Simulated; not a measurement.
A run of the program:

input.yaml

```yaml
crystal:
  lattice:
    - [2.83, 0.0, 0.0]
    - [0.0, 2.83, 0.0]
    - [0.0, 0.0, 3.66]
  atoms:
    - { symbol: Pt, position: [0.5, 0.5, 0.5] }
    - { symbol: Mn, position: [0.0, 0.0, 0.0], spin: 4.0 }
hamiltonian:
  xc: revpbe
  pseudopotentials: { kind: paw }
magnetization:
  spin_polarized: true
kpoints:
  mp_grid: { grid: [9, 9, 7] }
scf:
  occupations: { method: fermi_dirac, width: 0.05 }
output:
  forces: true
  stress: true
relax:
  f_tol: 0.01
  max_steps: 40
  cell: { stress_tol: 0.05 }
```

Potentials or basis: built-in PAW.

Launch:

```console
$ dft run input.yaml --threads 2 --pin off --max-ram 5632MiB --backend cpu --events-out ev --progress --plain --runs-dir out
```

Hardware: 2 threads of Intel(R) Xeon(R) Platinum 8259CL CPU @ 2.50GHz (Skylake/Cascade Lake) (shared host).

Problem. How long does it take, and how much memory?

Solution. It took 21 s on 2 threads of Intel(R) Xeon(R) Platinum 8259CL CPU @ 2.50GHz (Skylake/Cascade Lake), on a shared host, peak memory 0.43 GiB. Counts: scf iterations 53, plane waves 599, k points 60, bands 23, ion steps 6.
